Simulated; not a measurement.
# Bi: frozen-core PAW against all-electron methods

```
Bi
1.0
    -4.44975    4.44975    2.06563
     4.44975   -4.44975    2.06563
     4.44975    4.44975   -2.06563
Bi
4
Direct
  0.35434 0.85434 0.20869
  0.64566 0.14566 0.79131
  0.85434 0.64566 0.50000
  0.14566 0.35434 0.50000
```

Atom numbers follow the list: Bi1, Bi2, Bi3, Bi4.

Conventional cell: a = 8.899 Å, b = 8.899 Å, c = 4.131 Å, α = 90.00°, β = 90.00°, γ = 90.00°. Bi (atom 1) has 7 Bi at 3.31 to 3.67 Å as nearest neighbours.

Structure from Materials Project entry mp-568087 (possibly hypothetical), not relaxed further.

No spin–orbit coupling, which matters for the heavy atoms here.

Methods: DFT, r2SCAN, PAW with the program's default frozen-core files, scalar-relativistic; DFT, r2SCAN, all-electron LAPW, scalar-relativistic.

For PAW: a Γ-centred 11×11×11 k mesh, Fermi–Dirac smearing of 0.03 eV, cutoff 500 eV, no spin polarisation; the PAW files were made with PBE, and the program remakes their frozen cores for this functional. LAPW targets a basis error of 1 meV/atom. The runs share mesh, smearing and spin set-up. Plane-wave (PAW) pressures include the program's estimate of the Pulay term.

Stress and pressure are positive in compression.

Levels count from the Fermi level.

PAW results:

```tsv
quantity	PAW
pressure (GPa)	-0.74
stress xx (GPa)	-0.78
stress zz (GPa)	-0.67
force on Bi1, x (eV/Å)	0.030
highest filled level at Z (eV)	-0.229
lowest empty level at Z (eV)	0.870
highest filled level at X (eV)	-0.123
lowest empty level at X (eV)	0.049
```

(1) What does LAPW (all electrons) give for the same quantities?

Answers

(1) 
| quantity | LAPW |
| --- | --- |
| pressure (GPa) | -0.73 |
| stress xx (GPa) | -0.77 |
| stress zz (GPa) | -0.66 |
| force on Bi1, x (eV/Å) | 0.030 |
| highest filled level at Z (eV) | -0.229 |
| lowest empty level at Z (eV) | 0.870 |
| highest filled level at X (eV) | -0.123 |
| lowest empty level at X (eV) | 0.048 |

Of two timed runs behind this (inputs of 4 atoms), the shorter took 69 s of wall time and the longer 3 min, on one thread (processor not recorded). Launch command: `dft run input.yaml --threads 1 --pin off --max-ram 4096MiB --backend cpu --events-out ev --progress --plain --runs-dir out`. The program was a development build.
